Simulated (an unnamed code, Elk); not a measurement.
# Deep levels in HfOs

```
CELL_PARAMETERS angstrom
3.23900 0.00000 0.00000
0.00000 3.23900 0.00000
0.00000 0.00000 3.23900
ATOMIC_POSITIONS crystal
Hf 0.00000 0.00000 0.00000
Os 0.50000 0.50000 0.50000
```

Atom numbers follow the list: Hf1, Os2.

The conventional cell has a = 3.239 Å, b = 3.239 Å, c = 3.239 Å, α = 90.00°, β = 90.00°, γ = 90.00°. Hf (atom 1) has 8 Os at 2.81 Å as nearest neighbours. Os (atom 2) has 8 Hf at 2.81 Å as nearest neighbours.

The cell is COD entry 1523505, as deposited and not checked against the literature; nothing was relaxed.

Level of theory: DFT, PBE, all-electron APW+lo, Dirac cores, scalar-relativistic bands in Elk 11.2.3 with local patches.

The runs use a Γ-centred 10×10×10 k mesh, Fermi–Dirac smearing of 0.0272 eV, R·Kmax = 8 on the mean sphere radius, lmax = 10, no spin polarisation; the unnamed code's LAPW agrees with Elk's plain run of this crystal in finding no gap (where the two part, Elk's levels and gaps are left out).

Levels are Kohn–Sham eigenvalues in eV below the Fermi level. Cores are solved by the Dirac equation on point nuclei, without Breit or QED terms; the bands are scalar-relativistic. These are initial-state values: measured binding energies are usually larger (except deep s levels of the heaviest atoms), while splittings and shifts carry over better.

Hf1 (sphere radius 2.44 bohr, 69.63 e inside): 1s 65197.0, 2s 11138.7, 2p1/2 10637.0, 2p3/2 9445.0, 3s 2534.0, 3p1/2 2311.9, 3p3/2 2056.4, 3d3/2 1680.88, 3d5/2 1625.17, 4s 506.49, 4p1/2 415.50, 4p3/2 357.04, 4d3/2 207.63, 4d5/2 196.92

(1) List the core levels of Os2.

(2) What are the spin–orbit splittings of the core shells of Os2?

Shifts from these values (positive: deeper below the Fermi level) under changes of the run:

| change | Hf1 1s (eV) | Hf1 4d5/2 (eV) | Os2 1s (eV) | Os2 4d5/2 (eV) |
| --- | --- | --- | --- | --- |
| volume scaled by 0.95 | -0.17 | -0.15 | -0.01 | +0.01 |
| functional LDA | ? | -0.35 | -61.05 | -0.37 |
| volume scaled by 1.05 | +0.19 | +0.17 | +0.02 | 0.00 |
| functional PBEsol | -24.67 | -0.22 | ? | -0.20 |

(3) What belongs in the row "functional LDA", column "Hf1 1s (eV)"?

(4) What belongs in the row "functional PBEsol", column "Os2 1s (eV)"?

Results:

(1) 1s 73766.4, 2s 12833.7, 2p1/2 12285.2, 2p3/2 10753.7, 3s 2982.5, 3p1/2 2737.6, 3p3/2 2403.6, 3d3/2 1994.20, 3d5/2 1921.86, 4s 625.34, 4p1/2 522.61, 4p3/2 444.16, 4d3/2 275.82, 4d5/2 261.29.

(2) 2p 1531.5 eV, 3p 334.0 eV, 3d 72.3 eV, 4p 78.4 eV, 4d 14.5 eV.

(3) -56.19.

(4) -26.70.

Wall time of the runs with 2 atoms in the input: unnamed code, 36 s. They ran on one thread of Arm Neoverse N1 (where recorded). Some hosts were shared, and the unnamed code was a development build.
